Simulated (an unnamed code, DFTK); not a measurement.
Given: the input of a run of DFTK 0.8.2 on YN. 

File run.jl:

```julia
using DFTK
using PseudoPotentialData
using Unitful, UnitfulAtomic
using LinearAlgebra, Printf
include("save.jl")
disable_threading()

# lattice vectors are the columns
lattice = austrip(1u"Å") * [           0.0         2.4385         2.4385;
                   2.4385            0.0         2.4385;
                   2.4385         2.4385            0.0]
symbols   = [:Y, :N]
positions = [[0.0, 0.0, 0.0],
             [0.5, 0.5, 0.5]]
pseudopotentials = PseudoFamily("dojo.nc.sr.pbesol.v0_4_1.standard.upf")
elements = Dict(s => ElementPsp(s, pseudopotentials) for s in unique(symbols))
atoms    = [elements[s] for s in symbols]

build_model(lattice, positions; symmetries=true) =
    model_DFT(lattice, atoms, positions;
              functionals=PBEsol(),
              temperature=austrip(0.05u"eV"),
              smearing=Smearing.FermiDirac(),
              symmetries)
Ecut  = 42.0  # hartree
kgrid = [9, 9, 9]
tol   = 1e-6
to_GPa = ustrip(uconvert(u"GPa", 1u"hartree/bohr^3"))

model = build_model(lattice, positions)
basis = PlaneWaveBasis(model; Ecut, kgrid)
display(basis)
scfres = self_consistent_field(basis;
                               tol,
                               nbandsalg=AdaptiveBands(model; n_bands_converge=13))
display(scfres.energies)
@printf "Fermi level: %.6f eV\n" ustrip(auconvert(u"eV", something(scfres.εF, NaN)))
forces = compute_forces_cart(scfres)
println("Forces (eV/Å)")
for (s, f) in zip(symbols, forces)
    @printf "%-3s %12.6f %12.6f %12.6f\n" s ustrip.(auconvert.(u"eV/Å", f))...
end
stress = compute_stresses_cart(scfres)
println("Stress (GPa)")
display(round.(stress * to_GPa; digits=4))
println("Levels at the first k-point (eV): ", round.(ustrip.(auconvert.(u"eV", scfres.eigenvalues[1][1:scfres.n_bands_converge])); digits=4))
save_scf!(scfres; forces, stress)
```

Potentials or basis: dojo.nc.sr.pbesol.v0_4_1.standard.upf (PBEsol).

Run with:

```bash
$ julia --threads=1 run.jl  # save.jl only writes the numbers to a file and isn't shown; printed stress counts tension as positive
```

Task: Translate it to the unnamed code. Potentials or basis there: all-electron LAPW, scalar-relativistic.

Result: As run (cutoffs and basis follow the program's own potentials, and thresholds, step limits or extra output files can differ):

The input input.yaml:

```yaml
crystal:
  lattice:
    - [0.0, 2.4385, 2.4385]
    - [2.4385, 0.0, 2.4385]
    - [2.4385, 2.4385, 0.0]
  atoms:
    - { symbol: "Y", position: [0.0, 0.0, 0.0] }
    - { symbol: "N", position: [0.5, 0.5, 0.5] }
kpoints:
  mp_grid: { grid: [9, 9, 9] }
scf:
  occupations: { method: fermi_dirac, width: 0.05 }
hamiltonian:
  xc: pbesol
  pseudopotentials: { kind: all_electron, lapw: { basis_error: 0.001 } }
output:
  forces: true
  stress: true
  eigenvalues: true
  populations: true
```

Potentials or basis: all-electron LAPW, scalar-relativistic.

Launch:

```console
$ dft run input.yaml --threads 1 --pin off --max-ram 3072MiB --backend cpu --events-out ev --progress --plain --runs-dir out
```

Both were run:

|  | DFTK | unnamed code |
| --- | --- | --- |
| Pressure | -2.1 GPa | -2.1 GPa |

Where the unnamed code's input types no cutoff or centring, it takes its own default and a Γ-centred mesh.

Pressure is positive in compression.

Wall time of the runs with 2 atoms in the input: PBEsol single point in the unnamed code, 6.4 s on one thread of Arm Neoverse V2. The hosts were shared, and the unnamed code was a development build.
